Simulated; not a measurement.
Theory: DFT PBE, scalar-relativistic, plane waves, PAW. All cells share a 420 eV cutoff and Γ-centred k meshes spaced at most 0.3 Å⁻¹ (0.19 for metals, 2π included).

All energies are static (0 K, no zero-point motion). The comparison covers the computed candidates alone. For metals, differences of a few meV/atom aren't resolved. Spin–orbit coupling is left out. No run is spin-polarised.

4 distinct structures were compared, and only named types are asked about.

(1) Which is lower for OsRu, the caesium chloride or the FeSi (B20) structure, and by how much?

Answers

(1) The FeSi (B20) structure, by 333 meV/atom. It takes 14.6 Å³/atom against 14.5.

Cost: 7 of the runs behind this (PBE cell relaxation) took 14 s to 5.8 min of wall time each (median 66 s), on 1 to 2 threads of various Arm Neoverse and Intel Xeon processors (where recorded). Some shared hosts; development build.
